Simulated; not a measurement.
Crystal: SnO.

```
CELL_PARAMETERS angstrom
3.81370 0.00000 0.00000
0.00000 3.81370 0.00000
0.00000 0.00000 4.88691
ATOMIC_POSITIONS crystal
Sn 0.50000 0.00000 0.76463
Sn 0.00000 0.50000 0.23537
O 0.00000 0.00000 0.00000
O 0.50000 0.50000 0.00000
```

The cell is a database's computed one.

Base run:

* Program: an electronic-structure code
* Functional: PBE
* Potentials or basis: all-electron LAPW, scalar-relativistic
* Cutoff: 318 eV
* Density cutoff: 1274 eV
* Basis error allowed: 0.002 eV/atom
* k mesh: 7 × 7 × 6
* Occupations: fermi-dirac, width 0.05 eV
* Spin: no spin polarisation

Its results: band gap on the k mesh 0.37 eV, indirect (least direct gap 2.08 eV); pressure 3.6 GPa; largest force 0.367 eV/Å.

Question: After a change of settings the same cell gave: band gap on the k mesh 0.15 eV, indirect (least direct gap 2.05 eV); pressure 3.6 GPa; largest force 0.377 eV/Å. Which change was it?
A. functional from PBE to PBEsol; basis error allowed from 0.002 eV/atom to 0.001 eV/atom
B. functional from PBE to LDA
C. functional from PBE to r2SCAN
D. k mesh from 7 × 7 × 6 to 4 × 4 × 4; occupations from fermi-dirac, width 0.05 eV to fermi-dirac, width 0.03 eV

Answer: D.

Caveats: spin-orbit coupling is left out, which moves the levels of the heavy elements; the mesh misses the band edges, which the band path finds closer together (some runs).

Not every run made on this cell is shown here.

Cost: 9 timed runs behind this (inputs of 4 atoms) took 10 to 63 s of wall time each (median 26 s), on 2 threads of various Arm Neoverse and Intel Xeon processors. For example: PBE single point (2 runs), 11 to 17 s each; PBEsol band structure, 26 s; LDA band structure, 28 s; r2SCAN band structure, 32 s. Each time covers all that its run computed. The hosts were shared, so the times are rough. The program was a development build.
